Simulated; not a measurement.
# Alloying ZrS$_{2}$ with Se

All numbers below come from DFT PBEsol, scalar-relativistic, plane waves, PAW. (420 eV cutoff, 6×6×6 k-mesh, Gaussian smearing of 0.10 eV, no spin polarisation)

Reference structure (relaxed):

```yaml
crystal:
  lattice:
    - [0.00000, 0.00000, -5.88676]
    - [-5.44106, -3.14140, 0.00000]
    - [0.00000, 6.28279, 0.00000]
  atoms:
    - { symbol: Zr, position: [0.00000, 0.33333, 0.66667] }
    - { symbol: Zr, position: [0.00000, 0.66667, 0.33333] }
    - { symbol: Zr, position: [0.00000, 0.00000, 0.00000] }
    - { symbol: S, position: [0.24684, 0.33333, 0.33333] }
    - { symbol: S, position: [0.24684, 0.66667, 0.00000] }
    - { symbol: S, position: [0.24684, 0.00000, 0.66667] }
    - { symbol: S, position: [0.75316, 0.66667, 0.66667] }
    - { symbol: S, position: [0.75316, 0.00000, 0.33333] }
    - { symbol: S, position: [0.75316, 0.33333, 0.00000] }
```

Se takes some of the 6 S sites (atoms counted from 1 in the order above); cell and atoms are relaxed within the symmetry of each ordered start. The mixing energy is per mixed site over the two end members in this structure and cell, which needn't be the stable phases, so a gain doesn't show that the mixture is stable. These are small ordered cells, not random alloys. Gaps are Kohn–Sham gaps over the whole zone.

End members: ZrS2 at 22.36 Å³/atom and ZrSe2 at 24.66 Å³/atom.

Do S and Se mix with a gain or a cost in energy here?

Nearly ideally: 0.6 meV/site at x = 0.167 (sites 7), 1.5 meV/site at x = 0.333 (sites 4 7), -2.0 meV/site at x = 0.500 (sites 4 5 6), 1.2 meV/site at x = 0.500 (sites 5 7 9), 0.6 meV/site at x = 0.833 (sites 4 6 7 8 9).

How well does Vegard's rule hold for the volume?

The excess over the straight line is +0.43 % at x = 0.167, +0.71 % at x = 0.333, +0.11 % at x = 0.500, +0.68 % at x = 0.500, +0.14 % at x = 0.833.

The end members' gaps are 0.76 and 0.09 eV. How does the gap bow?

0.66 eV at x = 0.167 (+0.01 eV from the line), 0.51 eV at x = 0.333 (-0.03 eV from the line), 0.37 eV at x = 0.500 (-0.06 eV from the line), 0.42 eV at x = 0.500 (-0.01 eV from the line), 0.20 eV at x = 0.833 (-0.00 eV from the line).

Cost: 7 runs of about 21 core-minutes in all, on Oxide Virtual Turin-like Processor (Zen 5) (shared hosts).